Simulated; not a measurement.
This script for a single point of KRb2ScF6, space group Fm-3m with the DFT code, driven from Python holds a mistake.

`scf_krb2scf6.py`:
```python
from pathlib import Path
import logging
import sys

import dft
from ase.io.cube import read_cube_data
from ase.units import Bohr
import numpy as np

logging.basicConfig(stream=sys.stdout, format="%(levelname)s %(message)s")
log = logging.getLogger("krb2scf6")
log.setLevel(logging.INFO)


def main() -> None:
    vectors = np.array([
        [0.0, 4.5095, 4.5095],
        [4.5095, 0.0, 4.5095],
        [4.5095, 4.5095, 0.0],
    ])
    system = (
        dft.Lattice.of(vectors)
        .atom("K", (0.5, 0.5, 0.5))
        .atom("Rb", (0.25, 0.25, 0.25))
        .atom("Rb", (0.75, 0.75, 0.75))
        .atom("Sc", (0.0, 0.0, 0.0))
        .atom("F", (0.78, 0.22, 0.22))
        .atom("F", (0.22, 0.78, 0.22))
        .atom("F", (0.22, 0.78, 0.78))
        .atom("F", (0.78, 0.22, 0.78))
        .atom("F", (0.22, 0.22, 0.78))
        .atom("F", (0.78, 0.78, 0.22))
    )

    calc = (
        system.calculation()
        .kpoints(4, 4, 4)
        .occupations(dft.OccupationsMethod.FIXED)
        .basis(510)
        .functional("pbesol")
        .density()
        .output_files(volumetric_format=["cube", "npy"])
        .density_of_states(energy_step=0.05, projected=True)
    )
    history = []
    done = calc.session().execute(on_event=lambda event: history.append(event["data"]["dr2_ev"]) if event["event"] == "scf_iter" else None)
    r = done.report
    print("density residual by iteration (eV):", " ".join(f"{value:.1e}" for value in history[:40]))

    for key in ("converged", "n_iterations", "n_electrons", "n_kpoints", "n_pw", "n_symmetry_ops", "free_energy_ev", "fermi_energy_ev"):
        log.info(f"{key:18s} {r[key]}")

    folder = Path(done.write_results("cubes"))
    print("\n".join((folder / "rho.cube").read_text().splitlines()[: 6 + 6]))
    values, cube_atoms = read_cube_data(str(folder / "rho.cube"))
    print("electrons from the file:", round(values.mean() * cube_atoms.get_volume() / Bohr ** 3, 3))

    dos = done.density_of_states()
    energy = np.asarray(dos.energies_ev) - dos.fermi_ev
    projected = done.projected_density_of_states()
    step = energy[1] - energy[0]
    for index, site in enumerate(projected.sites):
        for shell in site.shells:
            curve = sum(np.sum(part.g_bin_mean_per_ev, axis=0) for part in shell.curves)
            log.info(f"site {index} {site.species:2s} {shell.label:3s} filled {curve[energy <= 0].sum() * step:7.3f}  at E_F {np.interp(0, energy, curve):7.3f} /eV")


if __name__ == "__main__":
    main()
```

```console
$ python scf_krb2scf6.py
Traceback (most recent call last):
  File "scf_krb2scf6.py", line 69, in <module>
    main()
    ~~~~^^
  File "scf_krb2scf6.py", line 46, in main
    done = calc.session().execute(on_event=lambda event: history.append(event["data"]["dr2_ev"]) if event["event"] == "scf_iter" else None)
           ^^^^^^^^^^^^^^^^^^^^^^
AttributeError: 'dft.Session' object has no attribute 'execute'
```

What is wrong, and how is it mended?

The fault: a session has to be planned before it's executed. Mended:

```diff
--- before
+++ after
@@ -45,3 +45,3 @@
     history = []
-    done = calc.session().execute(on_event=lambda event: history.append(event["data"]["dr2_ev"]) if event["event"] == "scf_iter" else None)
+    done = calc.session().plan().execute(on_event=lambda event: history.append(event["data"]["dr2_ev"]) if event["event"] == "scf_iter" else None)
     r = done.report
```

With that change:

```console
$ python scf_krb2scf6.py
density residual by iteration (eV): 1.4e-01 8.8e-03 8.3e-04 3.5e-05 9.8e-07 3.9e-08
INFO converged          True
INFO n_iterations       6
INFO n_electrons        80.0
INFO n_kpoints          8
INFO n_pw               4813
INFO n_symmetry_ops     48
INFO free_energy_ev     -14880.272347823015
INFO fermi_energy_ev    1.4626630167158046
dft rho
values in e/bohr^3 (x slowest, z fastest)
   10    0.000000    0.000000    0.000000
   48    0.000000    0.177536    0.177536
   48    0.177536    0.000000    0.177536
   48    0.177536    0.177536    0.000000
   19   19.000000    8.521720    8.521720    8.521720
   37   37.000000    4.260860    4.260860    4.260860
   37   37.000000   12.782580   12.782580   12.782580
   21   21.000000    0.000000    0.000000    0.000000
    9    9.000000    3.749557    8.521720    8.521720
    9    9.000000    8.521720    3.749557    8.521720
electrons from the file: 80.0
INFO site 0 K  3S  filled   1.978  at E_F   0.000 /eV
INFO site 0 K  4S  filled   0.227  at E_F   0.000 /eV
INFO site 0 K  3P  filled   5.980  at E_F   0.001 /eV
INFO site 1 Rb 4S  filled   1.955  at E_F   0.000 /eV
INFO site 1 Rb 5S  filled   0.192  at E_F   0.000 /eV
INFO site 1 Rb 4P  filled   5.967  at E_F   0.001 /eV
INFO site 2 Rb 4S  filled   1.955  at E_F   0.000 /eV
INFO site 2 Rb 5S  filled   0.192  at E_F   0.000 /eV
INFO site 2 Rb 4P  filled   5.967  at E_F   0.001 /eV
INFO site 3 Sc 3S  filled   1.969  at E_F   0.000 /eV
INFO site 3 Sc 4S  filled   0.307  at E_F   0.000 /eV
INFO site 3 Sc 3P  filled   5.994  at E_F   0.000 /eV
INFO site 3 Sc 3D  filled   1.452  at E_F   0.000 /eV
INFO site 4 F  2S  filled   1.901  at E_F   0.000 /eV
INFO site 4 F  2P  filled   5.696  at E_F   1.252 /eV
INFO site 5 F  2S  filled   1.901  at E_F   0.000 /eV
INFO site 5 F  2P  filled   5.696  at E_F   1.252 /eV
INFO site 6 F  2S  filled   1.901  at E_F   0.000 /eV
INFO site 6 F  2P  filled   5.696  at E_F   1.252 /eV
INFO site 7 F  2S  filled   1.901  at E_F   0.000 /eV
INFO site 7 F  2P  filled   5.696  at E_F   1.252 /eV
INFO site 8 F  2S  filled   1.901  at E_F   0.000 /eV
INFO site 8 F  2P  filled   5.696  at E_F   1.252 /eV
INFO site 9 F  2S  filled   1.901  at E_F   0.000 /eV
INFO site 9 F  2P  filled   5.696  at E_F   1.252 /eV
```

Total energies depend on the potentials; only differences at equal settings carry meaning. A total without «per atom» is that of the cell as typed. The run is spin-unpolarised. Semilocal gaps usually lie well under measured ones. The Fermi level of a run with fixed occupations marks the highest occupied state on its mesh, not mid-gap. The zero of the levels is a convention of the potentials, so an absolute Fermi energy is no work function. Projections exist only for the shells that the potentials hold, some of them semicore, and samples at single energies can miss narrow peaks. The empty d shell of the heavier alkali and alkaline-earth atoms, which makes much of a conduction band, may have no channel. The crystal has a gap of about 6.47 eV on the mesh; bins of finite width blur the band edges. Densities and potentials on the grid are those of the valence electrons, and inside the cores they hang on the potentials used. The starting cell is as deposited in a crystallographic database; the results hold for this polymorph, which needn't be the stable one. The density of states is complete only as far up as bands were computed. Run time: 5.9 s on 1 thread of Arm Neoverse V2, with other jobs on the host, peak memory 0.58 GiB.

(Lines on the test bed's own set-up are left out of the output.)
